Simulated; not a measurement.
Wanted: the native input for a run.

- Task: atomic charges
- Functional: PBEsol
- Dispersion: D3(BJ)
- Potentials or basis: built-in PAW
- Cutoff: 420 eV (not typed: the program's choice for these potentials)
- k mesh: 6 × 6 × 6
- Occupations: tetrahedron
- Spin: spin-orbit coupling, no magnetisation

Crystal: GaSb.

```
Sb Ga
1.0
     0.00000    3.05900    3.05900
     3.05900    0.00000    3.05900
     3.05900    3.05900    0.00000
Sb Ga
1 1
Direct
  0.74694 0.74729 0.75367
  0.00003 0.99768 0.99668
```

The cell isn't the ideal one: atoms moved at random, drawn with an rms of 0.02 Å.

One way to write it, as run:

input.yaml

```yaml
crystal:
  lattice:
    - [0.0, 3.059, 3.059]
    - [3.059, 0.0, 3.059]
    - [3.059, 3.059, 0.0]
  atoms:
    - { symbol: Sb, position: [0.746938, 0.74729, 0.753674] }
    - { symbol: Ga, position: [3.1e-05, -0.002316, -0.003325] }
hamiltonian:
  xc: pbesol
  pseudopotentials: { kind: paw_fr }
  dispersion: d3bj
magnetization:
  noncollinear: true
  spin_orbit: true
kpoints:
  mp_grid: { grid: [6, 6, 6] }
scf:
  occupations: { method: tetrahedron }
output:
  forces: true
  stress: true
  bader: true
  populations: true
```

Potentials or basis: built-in PAW.

Run with:

```sh
$ dft run input.yaml --threads 1 --pin off --max-ram 2560MiB --backend cpu --events-out ev --progress --plain --runs-dir out
```

It gave:

| Property | Result |
| --- | --- |
| Pressure | -1.8 GPa |
| Largest force | 0.179 eV/Å |
| Band gap on the k mesh | 0.09 eV, direct |
| Bader charges | Sb -0.31; Ga +0.31 e |

Caveat: the PAW data sets come from PBE, with cores solved anew for the run's functional, which leaves a small shift of forces and pressure; with tetrahedron occupations forces and stress needn't match the slope of the energy.

It took 76 s on 1 thread of Arm Neoverse V1, on a shared host, peak memory 0.7 GiB.
